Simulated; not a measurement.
CdCl2:

```
Cd Cl
1.0
     1.92500    1.11140    5.82000
    -1.92500    1.11140    5.82000
     0.00000   -2.22280    5.82000
Cd Cl
1 2
Direct
  0.00000 0.00000 0.00000
  0.75000 0.75000 0.75000
  0.25000 0.25000 0.25000
```

Base run:

| Item | Value |
| --- | --- |
| Program | unnamed code |
| Functional | PBE0 |
| Potentials or basis | built-in PAW |
| Cutoff | 420 eV (not typed: the program's choice for these potentials) |
| k mesh | 6 × 6 × 6 |
| Occupations | fermi-dirac, width 0.05 eV |
| Spin | no spin polarisation |

Its results: band gap on the k mesh 5.52 eV, indirect (least direct gap 5.72 eV); pressure 0.2 GPa; largest force 0.275 eV/Å.

Task: The run is repeated on the same cell with these changes: functional from PBE0 to HSE06. What comes out?

Result: Band gap on the k mesh 4.80 eV, indirect (least direct gap 5.00 eV); pressure 0.3 GPa; largest force 0.266 eV/Å.

Caveats: the cell's inner coordinates are idealised or old, which leaves forces on the atoms; the PAW data sets come from PBE, with cores solved anew for the run's functional, which leaves a small shift of forces and pressure; the thresholds are loose for stress.

Wall time of the runs with 3 atoms in the input: PBE0 band structure, 79 s; HSE06 band structure, 86 s. They ran on one NVIDIA H100 GPU, with 2 threads of AMD EPYC 7R13 (Zen 3). Each time covers all that its run computed. The hosts were shared with other jobs. The program was a development build.
